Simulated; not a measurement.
The system is LaSb.

```
La Sb
1.0
     0.00000    3.24500    3.24500
     3.24500    0.00000    3.24500
     3.24500    3.24500    0.00000
La Sb
1 1
Direct
  0.00000 0.00000 0.00000
  0.50000 0.50000 0.50000
```

```yaml
Program: an electronic-structure code
Task: relaxation of cell and atoms
Functional: r2SCAN
Potentials_or_basis: built-in PAW
Cutoff: "500 eV (not typed: the program's choice for these potentials)"
k_mesh: 7 × 7 × 7
Occupations: fermi-dirac, width 0.05 eV
Spin: no spin polarisation
Hubbard_terms: La f U = 5 eV
```

At the start: volume 34.17 Å³/atom.

Task: Where does the relaxation end?

Result: It ends after 5 steps and the volume is 35.56 Å³/atom (+4.1 %); space group Fm-3m (No. 225, to 0.05 Å).

The path:
| step | energy change (eV) | largest force (eV/Å) | volume (Å³) |
| --- | --- | --- | --- |
| 1 | 0.0000 | 0.0000 | 68.34 |
| 2 | -0.0084 | 0.0000 | 73.34 |
| 3 | -0.0197 | 0.0000 | 71.27 |
| 4 | -0.0197 | 0.0000 | 71.13 |
| 5 | -0.0201 | 0.0000 | 71.13 |

Final structure:
```xyz
2
Lattice="0.0000 3.2885 3.2885 3.2885 0.0000 3.2885 3.2885 3.2885 0.0000" Properties=species:S:1:pos:R:3 pbc="T T T"
La    0.0000    0.0000    0.0000
Sb    3.2885    3.2885    3.2885
```

Caveat: the magnetic or orbital state may not be the lowest; the plane-wave basis is chosen anew once the cell has moved, so the energies of steps on either side of that aren't comparable; U without spin polarisation on a metal has little footing; the PAW data sets come from PBE, with cores solved anew for the run's functional, which leaves a small shift of forces and pressure; the U is typed as a test and isn't derived for this compound.

Timing: the r2SCAN+U cell relaxation behind this (2 atoms in its input) took 18 s (wall time) on 2 threads of Arm Neoverse V1, with a peak memory of 0.61 GiB. Launch command: `dft run input.yaml --threads 2 --pin off --max-ram 5632MiB --backend cpu --events-out ev --progress --plain --runs-dir out`. The host was shared, so the time is rough. The program was a development build.
